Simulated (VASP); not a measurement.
Input of a VASP 6.6.1 run:

The input run.py:

```python
from ase.calculators.vasp import Vasp
from ase.dft.bandgap import bandgap
from ase.spacegroup import crystal

atoms = crystal(
    ['Te', 'Mg'],
    basis=[[0.6666666667, 0.3333333333, 0.885], [0.6666666667, 0.3333333333, 0.5]],
    spacegroup=186,
    setting=1,
    cellpar=[4.52, 4.52, 7.33, 90.0, 90.0, 120.0],
    primitive_cell=True,
)
calc = Vasp(
    directory='calc',
    xc='lda',
    pp='LDA',
    setups={'base': 'minimal', 'Te': '_GW', 'Mg': '_GW'},
    prec='Accurate',
    encut=550,
    ediff=1e-06,
    ismear=0,
    sigma=0.05,
    lreal=False,
    lasph=True,
    nelm=80,
    algo='Normal',
    isif=2,
    lwave=False,
    lcharg=True,
    lelf=True,
    lvhar=True,
    kpts=[7, 7, 4],
    gamma=True,
)
atoms.calc = calc

print('energy (eV):', atoms.get_potential_energy())
print('free energy (eV):', atoms.get_potential_energy(force_consistent=True))
print('forces (eV/A):')
print(atoms.get_forces())
print('stress (eV/A^3, Voigt):', atoms.get_stress())
print('Fermi level (eV):', calc.get_fermi_level())
gap, top, bottom = bandgap(calc)
print('band gap (eV):', gap, 'from (spin, k, band)', top, 'to', bottom)
```

Potentials or basis: VASP PAW LDA potentials, release 64 (Te_GW, Mg_GW).

Run with:

```sh
$ python run.py
```

(1) What does it give for the pressure?

(2) Estimate the largest force.

(3) What does it give for the band gap on the k mesh?

Results:

(1) -0.1 GPa.

(2) 0.221 eV/Å.

(3) 2.34 eV, direct.

Caveat: spin-orbit coupling is left out, which moves the levels of the heavy elements.

Run time: the LDA single point behind this (4 atoms in its input) took 22 s (wall time) on one MPI rank of Intel Xeon Platinum 8488C (Sapphire Rapids). The host was shared with other jobs, which can slow a run.
